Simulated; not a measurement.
**Bands of LiBr**

```
Li Br
1.0
     0.00000    2.72269    2.72269
     2.72269    0.00000    2.72269
     2.72269    2.72269    0.00000
Li Br
1 1
Direct
  0.00000 0.00000 0.00000
  0.50000 0.50000 0.50000
```

Atom numbers follow the list: Li1, Br2.

Structure from Materials Project entry mp-23259 (possibly hypothetical), not relaxed further.

All numbers below come from DFT, r2SCAN, all-electron LAPW, scalar-relativistic.

Settings: a Γ-centred 10×10×10 k mesh, Fermi–Dirac smearing of 0.03 eV, basis error target 0.5 meV/atom, no spin polarisation.

Points in fractions of the reciprocal vectors of this cell: Γ (0, 0, 0), X (0.5, 0, 0.5), U (0.625, 0.25, 0.625), K (0.375, 0.375, 0.75), L (0.5, 0.5, 0.5), W (0.5, 0.25, 0.75). The path joins them by straight lines in the order Γ–X–U–K–Γ–L–W–X; legs that retrace an earlier one aren't tabulated. Energies are in eV from the top of the valence band.

Question: Is there a gap, and where are the band edges?

Answer: 5.97 eV, direct at Γ.

Question: List the levels between -14 and 8 eV at the symmetry points.

Answer: 
Γ: 0.00 (×3), 5.97
X: -13.26, -3.05, -1.21 (×2), 7.04, 7.70
U: -13.28, -2.63, -1.95, -0.92, 7.42
K: -13.28, -2.63, -1.95, -0.92, 7.42
L: -13.48, -3.04, -0.30 (×2), 6.43
W: -13.27, -2.27 (×2), -1.21

Kohn–Sham gaps of semilocal functionals usually fall short of measured ones.

Cost: the run behind this (2 atoms in its input) took 11 s on one thread of Arm Neoverse V2. The command was `dft run input.yaml --threads 1 --pin off --max-ram 2048MiB --backend cpu --events-out ev --progress --plain --runs-dir out`. The host was shared with other jobs. The program was a development build.
